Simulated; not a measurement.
# HfB (Fm-3m): settings compared

One crystal, HfB, is run at these levels: RPBE, revPBE, BLYP; tasks: relaxation of cell and atoms.

All numbers are computed with an electronic-structure code; they aren't measurements. Logs are shortened: lines on timing, memory, paths and dates and some standing lists are left out, and cuts for length are marked.

### 1 Starting point

It takes space group Fm-3m (No. 225, cubic). Conventional cell: a = 4.620 Å, b = 4.620 Å, c = 4.620 Å, α = 90.00°, β = 90.00°, γ = 90.00°. Around Hf (site symmetry m-3m) lie 6 B at 2.31 Å. B (site symmetry m-3m) is surrounded by 6 Hf at 2.31 Å.

### 2 Relaxation of cell and atoms, RPBE

Contents of input.yaml:

```yaml
crystal:
  lattice:
    - [0.0, 2.31, 2.31]
    - [2.31, 0.0, 2.31]
    - [2.31, 2.31, 0.0]
  atoms:
    - { symbol: Hf, position: [0.5, 0.5, 0.5] }
    - { symbol: B, position: [0.0, 0.0, 0.0] }
hamiltonian:
  xc: rpbe
  pseudopotentials: { kind: paw }
kpoints:
  mp_grid: { grid: [10, 10, 10] }
scf:
  occupations: { method: fermi_dirac, width: 0.05 }
output:
  forces: true
  stress: true
  eigenvalues: true
relax:
  f_tol: 0.01
  max_steps: 40
  cell: { stress_tol: 0.05 }
```

Potentials or basis: built-in PAW.

Run with:

```
$ dft run input.yaml --threads 2 --pin off --max-ram 5632MiB --backend cpu --events-out ev --progress --plain --runs-dir out
```

Standard output:

```text
Warning: RAYON_NUM_THREADS=2 ignored (pool sized by the plan → 2); use --threads N
Engine: dft, aarch64-unknown-linux-gnu
Pseudopotentials: kind: paw
Pseudopotential: Hf, paw, valence charge 26, recommended cutoff 420 eV (normal), Hf.paw
Pseudopotential: B, paw, valence charge 3, recommended cutoff 420 eV (normal), B.paw
Functional definition: RPBE
  parameter kappa = 0.804
  parameter beta = 0.06672455060314922
  exchange = rpbe_x(kappa = kappa, mu = beta*pi^2/3)
  correlation = pbe_c(beta = beta)
Crystal: 2 atoms, lattice volume = 24.653 Å³
Basis set: ecut = 420 eV, 531 PW (Γ), exchange–correlation on 48×48×48 points (8 copies of the dense FFT grid, shifted against one another)
Bands: 19, of which v1, the nominal top of the filled ones, is band 15 counted from 1 (14 counted from 0)
Symmetry: 48 space group operations
Space group: Fm-3m (ITA 225), of the structure as read, at distance tolerance 2.9e-5 Å
k-points: 47 of 1000
Non-local potential: Hf, projectors of the file, l = 0: 3, l = 1: 2, l = 2: 2, l = 3: 3
Non-local potential: B, projectors of the file, l = 0: 2, l = 1: 2, l = 2: 1
PAW form: soft (Blöchl's): semilocal exchange-correlation on the pseudo side does not see the compensation charge
PAW frozen core: Hf, regenerated for the run's functional, and the local potential with it (the file was generated under x = pbe(κ = 0.804, μ = 0.2195149727645171), c = pbe(β = 0.06672455060314922))
PAW frozen core: B, regenerated for the run's functional, and the local potential with it (the file was generated under x = pbe(κ = 0.804, μ = 0.2195149727645171), c = pbe(β = 0.06672455060314922))
PAW one-centre angular grid: Hf, 590 points (default); XC on 64 Gauss nodes
PAW one-centre angular grid: B, 110 points (default); XC on 64 Gauss nodes
Initial density: superposition of atomic densities (neutral atoms: chi_scale 0, normalization atom), corrected by the library's trained network
Initial wavefunctions: pseudopotential atomic-orbital guess
Functional: x = rpbe, c = pbe(β = 0.06672455060314922)
SCF iter   1: F=—  HF=-15891.238639 eV  |F-HF|=—  |Δ(HF+E_count)|=         —  Δρ=4.01e-3  dr2=2.85e-3  ethr=1.77e-3  ⟨swp⟩=5.3  Hψ=3768  notcnv=0
preconditioner: auto → Kerker (q_TF=auto, 2.803 Å⁻¹)  [metal: Δε(μ)=0.044 eV  Ē_g=18.164 eV  σ=0.050 eV  W_gap=0.22  n_scr=14 (ndim 8)  ℏωp=38.9 eV  f_vac=0.000  D(μ)=1.35/eV (n_scr^D=14)]
SCF iter   2: F=—  HF=-15891.238433 eV  |F-HF|=—  |Δ(HF+E_count)|=   2.06e-4  Δρ=2.37e-3  dr2=9.75e-4  ethr=9.83e-6  ⟨swp⟩=2.4  Hψ=1746  notcnv=0
SCF iter   3: F=—  HF=-15891.238592 eV  |F-HF|=—  |Δ(HF+E_count)|=   1.59e-4  Δρ=9.05e-4  dr2=1.36e-4  ethr=3.36e-6  ⟨swp⟩=2.0  Hψ=1371  notcnv=0
SCF iter   4: F=—  HF=-15891.238465 eV  |F-HF|=—  |Δ(HF+E_count)|=   1.27e-4  Δρ=3.59e-4  dr2=3.15e-5  ethr=4.68e-7  ⟨swp⟩=2.0  Hψ=1577  notcnv=0  defer=1
SCF iter   5: F=—  HF=-15891.238468 eV  |F-HF|=—  |Δ(HF+E_count)|=   2.97e-6  Δρ=6.57e-5  dr2=4.94e-7  ethr=1.09e-7  ⟨swp⟩=2.0  Hψ=1380  notcnv=0
SCF iter   6: F=—  HF=-15891.238467 eV  |F-HF|=—  |Δ(HF+E_count)|=   3.39e-7  Δρ=2.62e-5  dr2=5.00e-8  ethr=3.45e-10  ⟨swp⟩=7.3  Hψ=4770  notcnv=0
SCF iter   7: F=-15891.238467 eV  HF=-15891.238467 eV  |F-HF|=2.29e-8  |Δ(HF+E_count)|=   3.19e-8  Δρ=3.63e-6  dr2=8.63e-10  ethr=1.72e-10  ⟨swp⟩=4.7  Hψ=3246  notcnv=0
SCF 1 converged in 7 iterations: F = -15891.238467 eV  dr2 = 8.63e-10
relax step   1: F+E_penalty+E_count = -15891.23846743 eV  Δ(F+E_penalty+E_count) = +0.000e0 eV  max|allowed force component| = 4.763e-29 eV/Å  Δτ_max = 0.0000 Å  P = +33.507 GPa  Ω = 24.653 Å³  (7 SCF iters, dr2 threshold 1.00e-7 eV, accepted)
Crystal: 2 atoms, lattice volume = 28.437 Å³
Basis set: ecut = 420 eV, 537 PW (Γ), exchange–correlation on 48×48×48 points (8 copies of the dense FFT grid, shifted against one another)
Initial density: handed on by an earlier stage of this run
Initial wavefunctions: those handed on with the density
iter 1 solved again at ethr=1.97e-4 eV; its pass at ethr=3.10e-3 eV (dr2=5.71e-2 eV) is discarded
[... 39 lines left out ...]
SCF iter   7: F=-15891.622598 eV  HF=-15891.622598 eV  |F-HF|=0.00e0  |Δ(HF+E_count)|=    0.00e0  Δρ=1.15e-7  dr2=3.87e-12  ethr=1.00e-12  ⟨swp⟩=5.2  Hψ=3853  notcnv=0
SCF 5 converged in 7 iterations: F = -15891.622598 eV  dr2 = 3.87e-12
relax step   5: F+E_penalty+E_count = -15891.62259812 eV  Δ(F+E_penalty+E_count) = -4.426e-3 eV  max|allowed force component| = 1.292e-28 eV/Å  Δτ_max = 0.0000 Å  P = +0.109 GPa  Ω = 28.796 Å³  stress off target by 1.09e-1 GPa  SCF on the basis re-selected at this cell (its energy is not comparable with the rows above)  (7 SCF iters)
basis re-selected at this cell: Δ(F+E_penalty+E_count) = -4.426e-3 eV, ΔP = +0.104 GPa vs the last step (what re-selecting the basis moved, of the pressure what is left beyond the Pulay correction that the steps carried, after the strain that the cell walked since its last selection, with what the two solves' SCF thresholds leave and, on support functions, any second-order correction that the steps lacked; it is no measure of the basis error at this ecutwfc). This SCF's stress stands 1.09e-1 GPa from its target on what of the cell is left free (relax.cell.stress_tol is 5.00e-2 GPa) and its largest allowed force component is 1.29e-28 eV/Å (relax.f_tol is 1.00e-2 eV/Å): not within both, so this SCF does not close the relaxation
Crystal: 2 atoms, lattice volume = 28.816 Å³
iter 1 solved again at ethr=3.66e-9 eV; its pass at ethr=3.10e-3 eV (dr2=1.06e-6 eV) is discarded
SCF iter   1: F=—  HF=-15891.622585 eV  |F-HF|=—  |Δ(HF+E_count)|=         —  Δρ=5.23e-5  dr2=1.07e-6  ethr=3.66e-9  ⟨swp⟩=2.4  Hψ=4624  notcnv=0
preconditioner: auto → Kerker (q_TF=auto, 2.731 Å⁻¹)  [metal: Δε(μ)=0.033 eV  Ē_g=17.781 eV  σ=0.050 eV  W_gap=0.16  n_scr=14 (ndim 8)  ℏωp=35.9 eV  f_vac=0.000  D(μ)=1.97/eV (n_scr^D=14)]
SCF iter   2: F=—  HF=-15891.622594 eV  |F-HF|=—  |Δ(HF+E_count)|=   8.81e-6  Δρ=2.38e-5  dr2=2.21e-7  ethr=3.66e-9  ⟨swp⟩=2.5  Hψ=1276  notcnv=0
SCF iter   3: F=—  HF=-15891.622593 eV  |F-HF|=—  |Δ(HF+E_count)|=   3.94e-8  Δρ=7.39e-6  dr2=1.62e-8  ethr=1.03e-10  ⟨swp⟩=3.0  Hψ=3602  notcnv=0
SCF iter   4: F=-15891.622593 eV  HF=-15891.622593 eV  |F-HF|=1.14e-9  |Δ(HF+E_count)|=   1.43e-8  Δρ=3.64e-6  dr2=4.20e-9  ethr=5.59e-11  ⟨swp⟩=4.1  Hψ=2969  notcnv=0
SCF 6 converged in 4 iterations: F = -15891.622593 eV  dr2 = 4.20e-9
relax step   6: F+E_penalty+E_count = -15891.62259345 eV  Δ(F+E_penalty+E_count) = +4.671e-6 eV  max|allowed force component| = 1.762e-29 eV/Å  Δτ_max = 0.0000 Å  P = +0.001 GPa  Ω = 28.816 Å³  energy of the carried Pulay correction = -1.135e-5 eV  (4 SCF iters, dr2 threshold 2.98e-8 eV, accepted)
iter 1 solved again at ethr=6.30e-9 eV; its pass at ethr=3.10e-3 eV (dr2=1.83e-6 eV) is discarded
SCF iter   1: F=—  HF=-15891.622618 eV  |F-HF|=—  |Δ(HF+E_count)|=         —  Δρ=4.97e-6  dr2=4.23e-9  ethr=6.30e-9  ⟨swp⟩=3.2  Hψ=6304  notcnv=0
preconditioner: auto → Kerker (q_TF=auto, 2.731 Å⁻¹)  [metal: Δε(μ)=0.034 eV  Ē_g=17.780 eV  σ=0.050 eV  W_gap=0.17  n_scr=14 (ndim 8)  ℏωp=35.9 eV  f_vac=0.000  D(μ)=1.97/eV (n_scr^D=14)]
SCF iter   2: F=—  HF=-15891.622627 eV  |F-HF|=—  |Δ(HF+E_count)|=   9.05e-6  Δρ=2.84e-6  dr2=1.39e-9  ethr=1.46e-11  ⟨swp⟩=2.1  Hψ=1599  notcnv=0
SCF iter   3: F=—  HF=-15891.622627 eV  |F-HF|=—  |Δ(HF+E_count)|=  4.26e-10  Δρ=1.97e-6  dr2=8.93e-10  ethr=4.78e-12  ⟨swp⟩=2.0  Hψ=1221  notcnv=0
SCF iter   4: F=—  HF=-15891.622627 eV  |F-HF|=—  |Δ(HF+E_count)|=  1.46e-10  Δρ=8.19e-7  dr2=1.56e-10  ethr=3.08e-12  ⟨swp⟩=1.7  Hψ=1274  notcnv=0
SCF iter   5: F=-15891.622627 eV  HF=-15891.622627 eV  |F-HF|=3.64e-12  |Δ(HF+E_count)|=  2.18e-11  Δρ=1.90e-7  dr2=8.71e-12  ethr=1.00e-12  ⟨swp⟩=3.7  Hψ=4199  notcnv=0
SCF 7 converged in 5 iterations: F = -15891.622627 eV  dr2 = 8.71e-12
relax step   7: F+E_penalty+E_count = -15891.62262680 eV  Δ(F+E_penalty+E_count) = -3.335e-5 eV  max|allowed force component| = 1.742e-29 eV/Å  Δτ_max = 0.0000 Å  P = +0.001 GPa  Ω = 28.816 Å³  stress off target by 8.76e-4 GPa  SCF on the basis re-selected at this cell (its energy is not comparable with the rows above)  (5 SCF iters)
basis re-selected at this cell: Δ(F+E_penalty+E_count) = -3.335e-5 eV, ΔP = -0.000 GPa vs the last step (what re-selecting the basis moved, of the pressure what is left beyond the Pulay correction that the steps carried, after the strain that the cell walked since its last selection, with what the two solves' SCF thresholds leave and, on support functions, any second-order correction that the steps lacked; it is no measure of the basis error at this ecutwfc). This SCF's stress stands 8.76e-4 GPa from its target on what of the cell is left free (relax.cell.stress_tol is 5.00e-2 GPa) and its largest allowed force component is 1.74e-29 eV/Å (relax.f_tol is 1.00e-2 eV/Å): within both
SCF converged after 5 iterations
Free energy (F): -15891.622627 eV
Harris-Foulkes:  -15891.622627 eV  (|F-HF|=3.64e-12)
Internal energy: -15891.607805 eV  (E = F + TS)
E sigma→0 (E₀):  -15891.615216 eV
Entropy (-TS):   -0.014822 eV (-7.411 meV/atom)
Fermi energy:    16.705327 eV
--- Per-component energies (eV) ---
  E_band       = 20.102969
  E_kinetic    = 467.999404
  E_local      = -5421.161394  (includes V_loc(G=0)·N_el)
  E_nonlocal   = -1233.419806
  E_hartree    = 2543.918440
  E_xc         = -331.778461
  E_vxc        = -303.158406  (∫ρ·V_xc dr)
  E_paw        = -7019.157006  (= ΣΔE_a)
  E_vpaw       = 1422.006176  (= ΣTr[D̂ρ^β])
  E_aug_tail   = -0.000003  (compensation charges beyond the density's cutoff)
  E_ewald      = -4897.812426
  E_core_change = -0.196552  (= ΣΔE_core)
  E_smearing   = -0.014822  (= −TS)
  E_closure    = 0.000000  (closes the sum)
  Σ components = -15891.622627   (vs F -15891.622627, Δ=0.00e0)
--- Forces (eV/Å), atoms counted from 1 ---
  atom   1  Hf     0.00000000     0.00000000    -0.00000000
  atom   2  B     -0.00000000     0.00000000    -0.00000000
  max |Σ_I F_I| component: 3.25e-29 eV/Å
--- Stress (GPa, compression-positive) ---
        0.000876      -0.000000      -0.000000
       -0.000000       0.000876      -0.000000
       -0.000000      -0.000000       0.000876
  P = ⅓ Tr σ = 0.0009 GPa (0.009 kbar)
--- Band table (eV; the first three rows and the last of 47) ---
  k-point 0: bands = ["-43.9233", "-12.4348", "-12.4348", "-12.4348", "6.0922", "6.1062", "6.1062", "6.1062", "6.1527", "6.1527", "6.1527", "7.6317", "18.7543", "18.7543", "18.7543", "20.2913", "20.2913", "20.2913", "20.3521"]
  k-point 1: bands = ["-43.9213", "-12.4749", "-12.4392", "-12.4392", "6.0945", "6.1047", "6.1096", "6.1096", "6.1492", "6.1492", "6.1529", "7.8691", "17.9321", "18.4047", "18.4047", "19.3500", "19.3500", "20.6502", "22.1210"]
  k-point 2: bands = ["-43.9162", "-12.5783", "-12.4508", "-12.4508", "6.0973", "6.1048", "6.1185", "6.1185", "6.1404", "6.1404", "6.1533", "8.5463", "16.4900", "17.2692", "17.2692", "19.8436", "19.8436", "21.0350", "24.1411"]
  k-point 46: bands = ["-43.8957", "-12.7269", "-12.6581", "-12.5826", "6.1178", "6.1180", "6.1190", "6.1294", "6.1317", "6.1383", "6.1384", "11.0857", "15.3086", "15.4144", "15.7548", "20.7336", "22.2284", "23.2102", "23.3706"]
--- Relaxed structure (5 steps of the walk, 5 accepted, 2 SCFs on fresh bases) ---
  F+E_penalty+E_count = -15891.62262680 eV   max|allowed force component| = 1.742e-29 eV/Å   (the final SCF, on the basis selected at the relaxed cell)
  cell:  # Å, volume = 28.8158 Å³
    - [2.910805913030369e-33, 2.433325207934729, 2.433325207934729]
    - [2.433325207934729, 5.917075412438767e-33, 2.433325207934729]
    - [2.433325207934729, 2.433325207934729, 6.369215041119488e-33]
  atoms:
    - { symbol: Hf, position: [0.5, 0.5, 0.5] }
    - { symbol: B, position: [-8.684749027702052e-36, 4.3423745138297e-36, 9.553223930470518e-36] }
```

Run time: 5 s. Hardware: 2 threads of Arm Neoverse V2, shared host; peak memory 0.32 GiB.

Results:

```
Free energy                            : -15891.6226 eV
Relaxed volume                         : 14.41 Å³/atom
Relaxed cell                           : a = 3.441 Å, b = 3.441 Å, c = 3.441 Å, α = 60.00°, β = 60.00°, γ = 60.00°
Space group after relaxing (to 0.05 Å) : Fm-3m (No. 225)
Energy gained by relaxing              : 192.1 meV/atom
Ionic steps                            : 7
Pressure after relaxing                : 0.0 GPa
Band gap on the k mesh                 : none (metal or under the smearing width)
```

The path:
```tsv
step	energy change (eV)	largest force (eV/Å)	volume (Å³)
1	0.0000	0.0000	24.65
2	-0.3777	0.0000	28.44
3	-0.3797	0.0000	28.73
4	-0.3797	0.0000	28.80
5	-0.3841	0.0000	28.80
6	-0.3841	0.0000	28.82
7	-0.3842	0.0000	28.82
```

Final structure:
```xyz
2
Lattice="0.0000 2.4333 2.4333 2.4333 0.0000 2.4333 2.4333 2.4333 0.0000" Properties=species:S:1:pos:R:3 pbc="T T T"
Hf    2.4333    2.4333    2.4333
B     0.0000    0.0000    0.0000
```

Levels at points of the mesh, in eV from the Fermi level:
```tsv
k point	band 13	band 14	band 15	band 16	band 17	band 18
(0.00, 0.00, 0.00)	2.05	2.05	2.05	3.59	3.59	3.59
(0.00, 0.00, -0.50)	-4.54	-1.11	-1.11	5.56	5.56	6.37
(0.00, -0.50, -0.50)	-1.31	-0.72	1.92	1.92	5.28	6.66
```

Caveat: the volume moved by over 15 %; the plane-wave basis is chosen anew once the cell has moved, so the energies of steps on either side of that aren't comparable; the PAW data sets come from PBE, with cores solved anew for the run's functional, which leaves a small shift of forces and pressure.

### 3 Relaxation of cell and atoms, revPBE

Changes to input.yaml since step 2:

```diff
@@ -9,3 +9,3 @@
 hamiltonian:
-  xc: rpbe
+  xc: revpbe
   pseudopotentials: { kind: paw }
```

Potentials or basis: built-in PAW.

Run with:

```
$ dft run input.yaml --threads 2 --pin off --max-ram 5632MiB --backend cpu --events-out ev --progress --plain --runs-dir out
```

Run time: 4.9 s. Hardware: 2 threads of Arm Neoverse V2, shared host; peak memory 0.32 GiB.

The run converged. Its results:

| Item | Value |
| --- | --- |
| Free energy | -15887.7488 eV |
| Relaxed volume | 14.33 Å³/atom |
| Relaxed cell | a = 3.435 Å, b = 3.435 Å, c = 3.435 Å, α = 60.00°, β = 60.00°, γ = 60.00° |
| Space group after relaxing (to 0.05 Å) | Fm-3m (No. 225) |
| Energy gained by relaxing | 180.2 meV/atom |
| Ionic steps | 7 |
| Pressure after relaxing | 0.0 GPa |
| Band gap on the k mesh | none (metal or under the smearing width) |

The path:
```tsv
step	energy change (eV)	largest force (eV/Å)	volume (Å³)
1	0.0000	0.0000	24.65
2	-0.3560	0.0000	28.51
3	-0.3562	0.0000	28.62
4	-0.3562	0.0000	28.65
5	-0.3605	0.0000	28.65
6	-0.3604	0.0000	28.67
7	-0.3604	0.0000	28.67
```

Final structure:
```xyz
2
Lattice="0.0000 2.4291 2.4291 2.4291 0.0000 2.4291 2.4291 2.4291 0.0000" Properties=species:S:1:pos:R:3 pbc="T T T"
Hf    2.4291    2.4291    2.4291
B     0.0000    0.0000    0.0000
```

Levels at points of the mesh, in eV from the Fermi level:
```csv
k point,band 11,band 12,band 13,band 14,band 15,band 16,band 17,band 18,band 19
"(0.00, 0.00, 0.00)",-10.52,-9.08,2.05,2.05,2.05,3.60,3.60,3.60,3.66
"(0.00, 0.00, -0.50)",-10.52,-4.56,-4.52,-1.12,-1.12,5.58,5.58,6.39,7.63
"(0.00, -0.50, -0.50)",-10.53,-6.36,-1.29,-0.74,1.94,1.94,5.30,6.68,6.68
```

Caveat: the volume moved by over 15 %; the plane-wave basis is chosen anew once the cell has moved, so the energies of steps on either side of that aren't comparable; the PAW data sets come from PBE, with cores solved anew for the run's functional, which leaves a small shift of forces and pressure.

### 4 Relaxation of cell and atoms, BLYP

Changes to input.yaml since step 3:

```diff
@@ -9,3 +9,3 @@
 hamiltonian:
-  xc: revpbe
+  xc: blyp
   pseudopotentials: { kind: paw }
@@ -19,2 +19,6 @@
   eigenvalues: true
+  write_density: true
+  write_potential: true
+  elf: true
+  volumetric_format: npy
 relax:
```

Run with:

```
$ dft run input.yaml --threads 2 --pin off --max-ram 5632MiB --backend cpu --events-out ev --progress --plain --runs-dir out
```

Run time: 5.5 s. Hardware: 2 threads of Arm Neoverse V2, shared host; peak memory 0.32 GiB.

It converged, with:

| Property | Result |
| --- | --- |
| Free energy | -15902.1520 eV |
| Relaxed volume | 14.59 Å³/atom |
| Relaxed cell | a = 3.456 Å, b = 3.456 Å, c = 3.456 Å, α = 60.00°, β = 60.00°, γ = 60.00° |
| Space group after relaxing (to 0.05 Å) | Fm-3m (No. 225) |
| Energy gained by relaxing | 225.2 meV/atom |
| Ionic steps | 7 |
| Pressure after relaxing | 0.0 GPa |
| Band gap on the k mesh | none (metal or under the smearing width) |

The path:
| step | energy change (eV) | largest force (eV/Å) | volume (Å³) |
| --- | --- | --- | --- |
| 1 | 0.0000 | 0.0000 | 24.65 |
| 2 | -0.4341 | 0.0000 | 28.35 |
| 3 | -0.4447 | 0.0000 | 28.99 |
| 4 | -0.4450 | 0.0000 | 29.15 |
| 5 | -0.4504 | 0.0000 | 29.15 |
| 6 | -0.4504 | 0.0000 | 29.19 |
| 7 | -0.4504 | 0.0000 | 29.19 |

Final structure:
```xyz
2
Lattice="0.0000 2.4437 2.4437 2.4437 0.0000 2.4437 2.4437 2.4437 0.0000" Properties=species:S:1:pos:R:3 pbc="T T T"
Hf    2.4437    2.4437    2.4437
B     0.0000    0.0000    0.0000
```

Levels at points of the mesh, in eV from the Fermi level:
| k point | band 13 | band 14 | band 15 | band 16 | band 17 | band 18 |
| --- | --- | --- | --- | --- | --- | --- |
| (0.00, 0.00, 0.00) | 1.99 | 1.99 | 1.99 | 3.47 | 3.47 | 3.47 |
| (0.00, 0.00, -0.50) | -4.38 | -1.13 | -1.13 | 5.29 | 5.29 | 6.09 |
| (0.00, -0.50, -0.50) | -1.14 | -0.60 | 1.90 | 1.90 | 5.05 | 6.32 |

Caveat: the volume moved by over 15 %; the plane-wave basis is chosen anew once the cell has moved, so the energies of steps on either side of that aren't comparable; the PAW data sets come from PBE, with cores solved anew for the run's functional, which leaves a small shift of forces and pressure. BLYP gives volumes clearly too large for solids.

### 5 Summary

| level | gap on the mesh (eV) | pressure (GPa) | relaxed volume (Å³/atom) |
| --- | --- | --- | --- |
| RPBE | none | 0.0 | 14.41 |
| revPBE | none | 0.0 | 14.33 |
| BLYP | none | 0.0 | 14.59 |

Alike in all rows: task relaxation of cell and atoms; potentials or basis built-in PAW; no spin polarisation; cell relaxed; k mesh 10 × 10 × 10; cutoff (eV) 420; smearing fermi-dirac 0.05 eV.

Caveats: the volume moved by over 15 %; the plane-wave basis is chosen anew once the cell has moved, so the energies of steps on either side of that aren't comparable; the PAW data sets come from PBE, with cores solved anew for the run's functional, which leaves a small shift of forces and pressure.

Total energies depend on the potentials used, so only differences within one code and one set of settings carry meaning.
